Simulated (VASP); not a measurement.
Crystal: MgRh.

```
Mg Rh
1.0
     3.09920    0.00000    0.00000
     0.00000    3.09920    0.00000
     0.00000    0.00000    3.09920
Mg Rh
1 1
Direct
  0.00000 0.00000 0.00000
  0.50000 0.50000 0.50000
```

```yaml
Program: VASP 6.6.1
Task: relaxation of cell and atoms
Functional: PBE
Potentials_or_basis: VASP PAW PBE potentials, release 64 (Mg, Rh_pv)
Cutoff: 600 eV
k_mesh: 14 × 14 × 14
Occupations: gaussian, width 0.1 eV
Spin: no spin polarisation
```

At the start: pressure 2.6 GPa; volume 14.88 Å³/atom.

Task: Where does the relaxation end?

Result: Over 3 steps the energy falls by 2.5 meV/atom and the volume is 15.20 Å³/atom (+2.1 %); space group Pm-3m (No. 221, to 0.05 Å).

Step by step:
| step | energy change (eV) | largest force (eV/Å) | pressure (GPa) | volume (Å³) |
| --- | --- | --- | --- | --- |
| 1 | 0.0000 | 0.0000 | 2.56 | 29.77 |
| 2 | -0.0030 | 0.0000 | -1.53 | 30.80 |
| 3 | -0.0049 | 0.0000 | -0.01 | 30.40 |

Final structure:
```
CELL_PARAMETERS angstrom
3.12089 0.00000 0.00000
0.00000 3.12089 0.00000
0.00000 0.00000 3.12089
ATOMIC_POSITIONS crystal
Mg 0.00000 0.00000 0.00000
Rh 0.50000 0.50000 0.50000
```

Cost: the PBE cell relaxation behind this (2 atoms in its input) needed 41 s (wall time) on one MPI rank of Intel Xeon 6975P-C (Granite Rapids). Command: `mpirun -np 1 vasp_std > vasp.out`. The host was shared with other jobs, which can slow a run.
